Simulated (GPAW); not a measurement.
CdTe:

```
Te Cd
1.0
     0.00000    3.20500    3.20500
     3.20500    0.00000    3.20500
     3.20500    3.20500    0.00000
Te Cd
1 1
Direct
  0.75000 0.75000 0.75000
  0.00000 0.00000 0.00000
```

- Program: GPAW 26.7.0
- Task: relaxation of cell and atoms
- Functional: RPBE
- Dispersion: D3(BJ)
- Potentials or basis: the program's PAW data sets (release 1.2.1) made for this functional
- Cutoff: 600 eV
- Basis: pw
- k mesh: 7 × 7 × 7
- Occupations: fermi-dirac, width 0.05 eV
- Spin: no spin polarisation

At the start: pressure -3.4 GPa; volume 32.92 Å³/atom.

Task: How do energy, volume and symmetry change on relaxing?

Result: Over 4 steps the energy falls by 25.0 meV/atom and the volume is 30.69 Å³/atom (-6.8 %); space group F-43m (No. 216, to 0.05 Å).

Step by step:
| step | energy change (eV) | largest force (eV/Å) | pressure (GPa) | volume (Å³) |
| --- | --- | --- | --- | --- |
| 1 | 0.0000 | 0.0000 | -3.36 | 65.84 |
| 2 | -0.0184 | 0.0000 | -2.75 | 64.88 |
| 3 | -0.0496 | 0.0000 | 0.30 | 61.03 |
| 4 | -0.0499 | 0.0000 | -0.02 | 61.38 |

Final structure:
```
CELL_PARAMETERS angstrom
0.00000 3.13094 3.13094
3.13094 0.00000 3.13094
3.13094 3.13094 0.00000
ATOMIC_POSITIONS crystal
Te 0.75000 0.75000 0.75000
Cd 0.00000 0.00000 0.00000
```

Caveat: the real-space grid changes only in steps as the cell moves.

Time and hardware: the RPBE+D3(BJ) cell relaxation behind this (2 atoms in its input) took 50 s (wall time) on one thread of Arm Neoverse V2. The host was shared with other jobs, which can slow a run.
